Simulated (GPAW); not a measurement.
YN in GPAW: convergence with convergence criteria

Input of the first run (convergence criteria density=0.001 energy=0.01 eigenstates=0.0001); the others differ in this setting and in those tied to it:

File run.py:

```python
from ase import Atoms
from ase.dft.bandgap import bandgap
from ase.io import write
from ase.units import GPa
from gpaw import GPAW, PW

atoms = Atoms(['Y', 'N'],
              cell=[[0.0, 2.647993, 2.647993],
                    [2.647993, 0.0, 2.647993],
                    [2.647993, 2.647993, 0.0]],
              scaled_positions=[[0.0, 0.0, 0.0],
                                [0.25, 0.25, 0.25]],
              pbc=True)

calc = GPAW(mode=PW(800),
            xc='PBE',
            kpts={'size': (9, 9, 9), 'gamma': True},
            occupations={'name': 'fermi-dirac', 'width': 0.05},
            nbands=18,
            convergence={'density': 0.001, 'energy': 0.01, 'eigenstates': 0.0001},
            maxiter=100,
            txt='gpaw.txt')
atoms.calc = calc
energy = atoms.get_potential_energy()
forces = atoms.get_forces()
stress = atoms.get_stress()
calc.write('gs.gpw')
write('result.traj', atoms)
print(f'Energy: {energy:.6f} eV')
print('Forces (eV/A):')
print(forces.round(4))
print('Stress (GPa):', (stress / GPa).round(3))
print('Fermi level:', round(calc.get_fermi_level(), 4), 'eV')
print(f'Gap: {bandgap(calc)[0]:.4f} eV, direct: {bandgap(calc, direct=True)[0]:.4f} eV')
```

Potentials or basis: GPAW PAW data sets (gpaw-data 1.2.1), pw.

Launch:

```bash
$ OMP_NUM_THREADS=1 python run.py
```

The cell comes from a database or a generator and needn't be the stable form of this composition.

Hardware: 1 thread of Arm Neoverse V2, with other jobs on the host.

```
                        convergence criteria  energy less the tightest run, at zero smearing (meV/atom)  pressure (GPa)  SCF cycles  CPU time (s)  peak memory (GiB)
density=0.001 energy=0.01 eigenstates=0.0001                                                       0.00           -1.97           7            14               0.17
                                     default                                                       0.00           -1.92           9            17               0.17
                  density=1e-05 energy=1e-05                                                       0.00           -1.92          10            18               0.17
                 density=1e-05 forces=0.0001                                                       0.00           -1.92          11            19               0.17
density=1e-06 energy=1e-06 eigenstates=1e-10                                                       0.00           -1.92          12            22               0.17
```

Against the tightest run, the energy stays within 1 meV/atom from density=0.001 energy=0.01 eigenstates=0.0001 on; the pressure stays within 0.1 GPa from density=0.001 energy=0.01 eigenstates=0.0001 on. The tightest run that finished is the yardstick and may itself not be fully converged.

Caveat, for the tightest run too: an odd mesh through Γ misses points on the zone boundary, where band edges often lie.
